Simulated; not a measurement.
Sensitivity of the gradients in TlF to the input

Cell: a structure deposited in the COD, whose atoms a relaxation with PBE at fixed cell left in place.

```
CELL_PARAMETERS angstrom
0.00000 2.74750 3.04000
2.59000 0.00000 3.04000
2.59000 2.74750 0.00000
ATOMIC_POSITIONS crystal
Tl 0.00000 0.00000 0.00000
F 0.50000 0.50000 0.50000
```

Atoms are numbered from 1 in the order listed; like atoms form one site, named after its first atom.

Reference run. Computed with an electronic-structure code: DFT, PBE, plane waves and PAW, scalar-relativistic, 420 eV cutoff, Γ-centred 6×6×6 k-points, Fermi–Dirac smearing 0.02 eV.

**Question.** The input is changed as follows: `hamiltonian.pseudopotentials`: {kind: paw} → {kind: paw, source: dft}. What happens to V_zz (10²¹ V/m²) and η?

**Answer.** 

```tsv
site	atom	V_zz reference	η reference	V_zz changed	η changed
Tl	1	14.69	0.95	14.59	0.95
F	2	-0.16	0.25	-0.16	0.26
```

The largest change of V_zz is on Tl, from 14.69 to 14.59. In per cent, |V_zz| changes by -1 on Tl (all sites that start above 0.5). The cutoff that the program takes moves with it, from 420 to 1050 eV. The changed run reads another set of PAW files, with 28 valence electrons a neutral cell instead of 20.

On the reference run: At this cell the principal stresses reach 8 GPa in size with PBE, which can matter for small gradients. Spin–orbit coupling is left out, which by the program's warning shifts gradients at and beside heavy atoms such as Tl by some per cent, and by up to a factor of two.

Timing: of two timed runs behind this (inputs of 2 atoms), the shorter took 3.7 s of wall time and the longer 11 s, on one thread of Arm Neoverse V1. Launch command: `dft run input.yaml --threads 1 --pin off --max-ram 3072MiB --backend cpu --events-out ev --progress --plain --runs-dir out`. The hosts were shared, and the program was a development build.
